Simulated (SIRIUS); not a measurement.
# MnSe under changes of volume

One of the cells (20.851 Å³/atom); the others are scaled copies at fixed shape and fractional positions:

```xyz
2
Lattice="0.0000 2.7524 2.7524 2.7524 0.0000 2.7524 2.7524 2.7524 0.0000" Properties=species:S:1:pos:R:3 pbc="T T T"
Se    2.7524    2.7524    2.7524
Mn    0.0000    0.0000    0.0000
```

The cell is a database's computed one.

- Program: SIRIUS 7.12.0
- Functional: PBEsol
- Potentials or basis: all-electron FP-LAPW
- Cutoff: 183 eV
- Basis: apw+lo standard
- k mesh: 8 × 8 × 8
- Occupations: fermi-dirac, width 0.05 eV
- Spin: collinear spin, ferromagnetic start
- Starting moments: [0.0, 4.0] μB

```csv
volume (Å³/atom),energy over the lowest point (meV/atom),moment (μB per cell)
19.216,0.00,4.61
19.625,8.81,4.65
20.034,20.86,4.67
20.851,53.63,4.71
21.260,?,?
21.669,93.63,4.78
```

What does the run at 21.260 Å³/atom give?

Energy over the lowest point 73.04 meV/atom; moment 4.74 μB per cell.

Worked out: A Birch-Murnaghan fit of order 3 (a polynomial in V^(-2/3)) to the other rows has its minimum at 18.67 Å³/atom, just outside them, with B0 = V·E''(V) = 101 GPa (rough, since the energies scatter). It gives 72.91 meV/atom at 21.260 Å³/atom, against the run's 73.04. A parabola through the other rows of the moment, of slope 0.0698 μB per Å³/atom there, gives 4.75 μB, against the run's 4.74.

Energies are extrapolated to zero smearing.

Caveats: a cell with one magnetic atom can't hold antiferromagnetic order, which such compounds often take.

Run times: 6 timed runs behind this (PBEsol equation of state; inputs of 2 atoms) took 1.7 to 2 min of wall time each (median 1.9 min), on one thread of Intel Xeon Platinum 8259CL (Skylake/Cascade Lake). The hosts were shared with other jobs, which can slow a run.
